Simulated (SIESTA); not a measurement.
Cu3Pd:

```xyz
4
Lattice="3.6900 0.0000 0.0000 0.0000 3.6900 0.0000 0.0000 0.0000 3.6900" Properties=species:S:1:pos:R:3 pbc="T T T"
Pd    0.0000    0.0000    0.0000
Cu    1.8450    1.8450    0.0000
Cu    1.8450    0.0000    1.8450
Cu    0.0000    1.8450    1.8450
```

Base run:

```yaml
Program: SIESTA 5.4.2
Functional: LDA
Potentials_or_basis: PseudoDojo 0.4 standard (LDA files)
Basis: DZP (energy shift 0.003 Ry; two zetas on semicore shells)
Grid_cutoff: 800 Ry
Energy_shift: 0.003 Ry
k_mesh: 7 × 7 × 7
Occupations: fermi-dirac, width 0.05 eV
Spin: no spin polarisation
```

Its results: band gap on the k mesh none (metal or under the smearing width); pressure -10.5 GPa.

Task: The run is repeated on the same cell with these changes: functional from LDA to PBEsol; potentials or basis from PseudoDojo 0.4 standard (LDA files) to PseudoDojo 0.4 standard (PBEsol files). What comes out?

Result: Band gap on the k mesh none (metal or under the smearing width); pressure -4.4 GPa.

Caveats: short orbitals over semicore shells can move pressures by several GPa; the basis of atomic orbitals isn't converged, which shifts pressures, moduli and gaps.

Not every run made on this cell is shown here.

Wall time of the runs with 4 atoms in the input: PBEsol single point, 93 s on one thread of Intel Xeon Platinum 8488C (Sapphire Rapids); LDA band structure, 98 s on one thread of Arm Neoverse V1. Launch command of the longer: `siesta Cu3Pd.fdf > Cu3Pd.out 2>&1`. The times give a sense of scale, and aren't a controlled comparison. The hosts were shared with other jobs, which can slow a run.
